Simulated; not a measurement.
ZrS2 (P-3m1), random displacements

Method: DFT PBEsol, scalar-relativistic, plane waves, PAW. Cutoff 420 eV, Γ-centred 6×6×6 k-points, Gaussian smearing of 0.05 eV. No spin polarisation. Energies are free energies at this smearing, counted from the undisturbed cell; pressure is positive in compression.

Zero of the scan (as given, not relaxed at this level):

```
CELL_PARAMETERS angstrom
-3.63000 0.00000 5.85000
-3.63000 0.00000 -5.85000
3.63000 -6.28734 0.00000
ATOMIC_POSITIONS crystal
Zr 0.50000 0.50000 0.50000
Zr 0.50000 0.50000 0.00000
Zr 0.00000 0.00000 0.50000
Zr 0.00000 0.00000 0.00000
S 0.45793 0.20873 0.16667
S 0.45793 0.20873 0.66667
S 0.95793 0.70873 0.16667
S 0.95793 0.70873 0.66667
S 0.54207 0.79127 0.33333
S 0.54207 0.79127 0.83333
S 0.04207 0.29127 0.33333
S 0.04207 0.29127 0.83333
```

The cell holds layers and no dispersion correction was added, so their binding is poorly described.

The atoms are displaced (Å, in the unstrained cell):

| atom | ux | uy | uz |
| --- | --- | --- | --- |
| Zr1 | -0.047 | -0.128 | -0.080 |
| Zr2 | -0.201 | 0.016 | -0.040 |
| Zr3 | -0.007 | 0.079 | 0.007 |
| Zr4 | 0.025 | -0.072 | 0.009 |
| S5 | -0.166 | 0.049 | -0.094 |
| S6 | 0.085 | 0.133 | 0.123 |
| S7 | 0.047 | 0.105 | -0.104 |
| S8 | 0.110 | -0.020 | -0.025 |
| S9 | 0.092 | -0.188 | 0.076 |
| S10 | -0.011 | 0.025 | 0.021 |
| S11 | 0.126 | -0.040 | -0.039 |
| S12 | -0.055 | 0.040 | 0.147 |

The cell is not strained.

(1) What are the energy change, the stress and the forces?

## Answers

(1) ΔE = 117.2 meV/atom; stress (xx, yy, zz, yz, xz, xy; compression positive) (4.11, 2.72, 4.17, -2.83, 0.68, -0.73) GPa; gap on the mesh 0.66 eV.
| atom | Fx (eV/Å) | Fy | Fz |
| --- | --- | --- | --- |
| Zr1 | 1.29 | 1.58 | 2.06 |
| Zr2 | 3.92 | 0.43 | -0.28 |
| Zr3 | -0.22 | -1.83 | 0.34 |
| Zr4 | -2.42 | 0.40 | -0.09 |
| S5 | 1.06 | -0.23 | 0.01 |
| S6 | -0.42 | -0.54 | -0.92 |
| S7 | -0.99 | -0.89 | 2.22 |
| S8 | -0.41 | -0.25 | 0.33 |
| S9 | -1.07 | 1.64 | -1.31 |
| S10 | -0.54 | -0.58 | -1.71 |
| S11 | -0.53 | 0.46 | 0.00 |
| S12 | 0.33 | -0.18 | -0.65 |

Cost: 1 run of about 2.4 core-minutes, on Intel Xeon Platinum 8175M (Skylake/Cascade Lake) (shared hosts).